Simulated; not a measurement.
Write the native input for the program that does the following.

| Property | Result |
| --- | --- |
| Task | single point |
| Functional | PBE |
| Potentials or basis | all-electron LAPW, scalar-relativistic |
| Cutoff | 287 eV (chosen from the basis error) |
| Basis error allowed | 0.001 eV/atom |
| k mesh | 10 × 10 × 10 |
| Occupations | gaussian, width 0.1 eV |
| Spin | no spin polarisation |

Crystal: GeAs.

```
CELL_PARAMETERS angstrom
-1.86660 1.86660 3.02904
1.86660 -1.86660 3.02904
1.86660 1.86660 -3.02904
ATOMIC_POSITIONS crystal
As 0.41595 0.41595 0.00000
Ge 0.99805 0.99805 0.00000
```

Measurements of this composition are mostly on another form, of space group No. 12.

One way to write it, as run:

input.yaml

```yaml
crystal:
  lattice:
    - [-1.866595, 1.866595, 3.029037]
    - [1.866595, -1.866595, 3.029037]
    - [1.866595, 1.866595, -3.029037]
  atoms:
    - { symbol: As, position: [0.415946, 0.415946, 0.0] }
    - { symbol: Ge, position: [0.998054, 0.998054, 0.0] }
kpoints:
  mp_grid: { grid: [10, 10, 10] }
scf:
  occupations: { method: gaussian, width: 0.1 }
hamiltonian:
  xc: pbe
  pseudopotentials: { kind: all_electron, lapw: { basis_error: 0.001 } }
output:
  forces: true
  stress: true
  eigenvalues: true
```

Potentials or basis: all-electron LAPW, scalar-relativistic.

Run with:

```bash
$ dft run input.yaml --threads 1 --pin off --max-ram 3072MiB --backend cpu --events-out ev --progress --plain --runs-dir out
```

Results of the run:

The pressure is -0.1 GPa. The largest force is 0.020 eV/Å and the band gap on the k mesh is none (metal or under the smearing width).

Run time: 49 s on 1 thread of Arm Neoverse V2, on a shared host, peak memory 0.41 GiB.
